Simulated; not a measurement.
ZrRu: what symmetry allows forces and stress to be

```
CELL_PARAMETERS angstrom
3.25000 0.00000 0.00000
0.00000 3.25000 0.00000
0.00000 0.00000 3.25000
ATOMIC_POSITIONS crystal
Zr 0.50000 0.50000 0.52769
Ru 0.00000 0.00000 0.00000
```

Computed with an electronic-structure code, DFT PBEsol, scalar-relativistic, plane waves, PAW.

Cutoff 420 eV; k points 12×12×12 on the computed 2-atom cell (Γ-centred); Gaussian smearing, width 0.10 eV; no spin polarisation.

This distorted cell has space group P4mm, with 8 operations.

Problem. Without a calculation: in which directions can each atom feel a force?

Solution. A force must be left unchanged by every operation that keeps its atom in place, so it lies in the space that those operations leave fixed. Atoms that the group maps onto each other feel forces of one size.
| atom | site symmetry | operations at the site | equivalent to atom | allowed force (Cartesian) |
| --- | --- | --- | --- | --- |
| Zr1 | 4mm | 8 | 1 | along (0.00, 0.00, 1.00) |
| Ru2 | 4mm | 8 | 2 | along (0.00, 0.00, 1.00) |

That leaves 2 independent force components of 6, tied by 1 condition that the forces sum to zero, so 1 remains. A relaxation in this cell that keeps the symmetry moves the atoms in these directions alone.

Problem. And the stress tensor?

Solution. It must be invariant under the point group, which leaves 2 independent components: yz, xz, xy vanish; xx = yy.

Problem. Do the computed values obey this?

Solution. Yes. Forces (eV/Å):
```
Zr1  0.000  0.000 -0.526
Ru2  0.000  0.000  0.525
```

Stress (GPa, compression positive, xx yy zz yz xz xy): -2.71 -2.71 -2.91 0.00 0.00 0.00. The program imposes the same operations on density, forces and stress, so this confirms the analysis and is no independent test of the calculation.

The PBEsol single point behind this (2 atoms in its input) took 17 s on one thread (processor not recorded). The command was `dft run input.yaml --threads 1 --pin off --max-ram 1331MiB --backend cpu --events-out ev --progress --plain --runs-dir out`. The program was a development build.
